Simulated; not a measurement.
A plane-wave DFT run (scalar-relativistic PAW potentials unless the input names others): input and command.

```yaml
crystal:
  lattice:
    - [-2.9044719037, 0.0, 0.0]
    - [-1.4522359518, -2.5153464532, 0.0]
    - [0.0, 0.0, 12.5399823387]
  atoms:
    - { symbol: Ag, position: [0.0, 0.0, 0.0950956517] }
    - { symbol: Ag, position: [0.0, 0.0, 0.4754782583] }
    - { symbol: Au, position: [0.6666666667, 0.6666666667, 0.6656695616] }
    - { symbol: Au, position: [0.6666666667, 0.6666666667, 0.285286955] }
basis:
  ecutwfc: 500
kpoints:
  mp_grid: { grid: [23, 23, 6] }
hamiltonian:
  xc: r2scan
scf:
  occupations: { method: gaussian, width: 0.15 }
  max_iter: 5
output:
  forces: true
  eigenvalues: true
  stress: true
```

```bash
dft run input.yaml --threads 2 --pin off --max-ram 5120MiB --backend cpu --events-out ev --progress --plain --runs-dir out
```

Abridged log:
```
Basis set: ecut = 500 eV, 2325 PW (Γ), exchange–correlation on 96×96×384 points (64 copies of the dense FFT grid, shifted against one another)
Bands: 46, of which v1, the nominal top of the filled ones, is band 38 counted from 1 (37 counted from 0)
Symmetry: 6 space group operations
k-points: 312 of 3174 (time reversal used)
SCF iter   1: F=—  HF=-41534.330492 eV  |F-HF|=—  |Δ(HF+E_count)|=         —  Δρ=1.26e-2  dr2=3.36e-1  dr2_τ=1.28e-2  ethr=1.77e-3  ⟨swp⟩=6.3  Hψ=51045  notcnv=0  defer=176
SCF iter   2: F=—  HF=-41534.325956 eV  |F-HF|=—  |Δ(HF+E_count)|=   4.54e-3  Δρ=1.29e-2  dr2=1.43e-1  dr2_τ=1.69e-2  ethr=4.42e-4  ⟨swp⟩=2.0  Hψ=25734  notcnv=0  defer=714
SCF iter   3: F=—  HF=-41534.291081 eV  |F-HF|=—  |Δ(HF+E_count)|=   3.49e-2  Δρ=2.10e-3  dr2=1.80e-2  dr2_τ=5.13e-4  ethr=1.88e-4  ⟨swp⟩=7.4  Hψ=100404  notcnv=0
SCF iter   4: F=—  HF=-41534.289750 eV  |F-HF|=—  |Δ(HF+E_count)|=   1.33e-3  Δρ=1.13e-3  dr2=2.60e-3  dr2_τ=1.28e-4  ethr=2.37e-5  ⟨swp⟩=5.4  Hψ=75424  notcnv=0
SCF iter   5: F=—  HF=-41534.289446 eV  |F-HF|=—  |Δ(HF+E_count)|=   3.04e-4  Δρ=2.50e-4  dr2=1.22e-4  dr2_τ=5.55e-6  ethr=3.42e-6  ⟨swp⟩=4.5  Hψ=73371  notcnv=0
```

Problem. What is wrong with this input?

Solution. The fault is too few SCF iterations (scf.max_iter: not typed → 5, the first being the value of the sound run). Setting it back cures it. The log, from which this was withheld above, says: «Error: did not converge after 5 iterations: dr2 = 1.22e-4 (threshold 1.00e-7), under the density mixer `msr1`, which `scf.mixing.algorithm: auto` chose by the deck's other keys (type `scf.mixing.algorithm: msr1` to keep it); raise `scf.max_iter`, which need not help a stalled SCF, or adjust the mixing (`scf.mixing`) or, under a smearing, its width (`scf.occupations.width` …» The run stopped without converging. A reference run from the same start on usual settings converged with pressure -2.54 GPa, largest force 0.100 eV/Å, no gap on the mesh.

The run took 2 min on 2 threads of Arm Neoverse V2 (shared host), peak memory 1.3 GiB.